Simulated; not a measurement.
The system is In2Au.

```
Au In
1.0
     0.00000    3.25100    3.25100
     3.25100    0.00000    3.25100
     3.25100    3.25100    0.00000
Au In
1 2
Cartesian
  0.0000 0.0000 0.0000
  4.8765 4.8765 4.8765
  1.6255 1.6255 1.6255
```

Base run:

```yaml
Program: an electronic-structure code
Functional: PBEsol
Potentials_or_basis: all-electron LAPW, non-relativistic
Cutoff: 240 eV (chosen from the basis error)
Basis_error_allowed: 0.002 eV/atom
k_mesh: 7 × 7 × 7
Occupations: fermi-dirac, width 0.05 eV
Spin: no spin polarisation
```

Its results: pressure 8.7 GPa.

The run is repeated on the same cell with these changes: potentials or basis from all-electron LAPW, non-relativistic to all-electron LAPW, inner shells corrected to Dirac's equation. What comes out?

Pressure 1.5 GPa.

Caveats: relativity is left out, which matters for the heavier elements (some runs).

Of two timed runs behind this (PBEsol band structure; inputs of 3 atoms), the shorter needed 19 s of wall time and the longer 20 s, on 2 threads of Intel Xeon Platinum 8259CL (Skylake/Cascade Lake). The hosts were shared with other jobs. The program was a development build.
